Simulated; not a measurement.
Crystal: LaCo2P2.

```
CELL_PARAMETERS angstrom
-1.90019 1.90019 5.50705
1.90019 -1.90019 5.50705
1.90019 1.90019 -5.50705
ATOMIC_POSITIONS crystal
La 0.00000 0.00000 0.00000
Co 0.25000 0.75000 0.50000
Co 0.75000 0.25000 0.50000
P 0.64965 0.64965 0.00000
P 0.35035 0.35035 0.00000
```

The cell is a database's computed one.

| Property | Result |
| --- | --- |
| Program | unnamed code |
| Task | single point |
| Functional | PBE |
| Potentials or basis | built-in PAW |
| Cutoff | 420 eV (not typed: the program's choice for these potentials) |
| k mesh | 10 × 10 × 10 |
| Occupations | fermi-dirac, width 0.05 eV |
| Spin | collinear spin, ferromagnetic start |
| Starting moments | [0.0, 2.0, 2.0, 0.0, 0.0] μB |

On this cell: pressure 1.9 GPa; largest force 0.518 eV/Å; net moment 1.07 μB per cell; site moments La +0.01; Co +0.52; P +0.01 μB; band gap on the k mesh none (metal or under the smearing width).

The same run follows on a disturbed copy (atoms moved at random, drawn with an rms of 0.05 Å):

```xyz
5
Lattice="-1.9002 1.9002 5.5071 1.9002 -1.9002 5.5071 1.9002 1.9002 -5.5071" Properties=species:S:1:pos:R:3 pbc="T T T"
La    0.0192    0.0114    0.0322
Co    1.9018   -0.0131    2.7423
Co   -0.0378    1.9045    2.7611
P    -0.0170    0.0171    7.1729
P    -0.0262    0.0506    3.8442
```

Task: What changes?

Result: The energy (extrapolated to zero smearing) moves by +10.7 meV/atom; pressure 2.7 GPa; largest force 1.018 eV/Å; net moment 1.08 μB per cell; site moments La +0.01; Co +0.52; P +0.01 μB; band gap on the k mesh none (metal or under the smearing width).

Forces on the atoms (eV/Å):
```
La  -0.144  0.044 -0.187
Co  -0.382  0.394  0.201
Co   0.359  0.390 -0.037
P   -0.136 -0.286 -0.782
P    0.304 -0.543  0.806
```

Stress tensor (GPa, compression positive):
```
 2.13 -0.04  0.81
-0.04  2.86 -0.47
 0.81 -0.47  3.24
```

Time and hardware: of two timed runs behind this (PBE single point; inputs of 5 atoms), the shorter took 15 s of wall time and the longer 2.8 min, on 2 threads of AMD EPYC 9R14 (Zen 4). Launch command: `dft run input.yaml --threads 2 --pin off --max-ram 5120MiB --backend cpu --events-out ev --progress --plain --runs-dir out`. The hosts were shared, and the program was a development build.
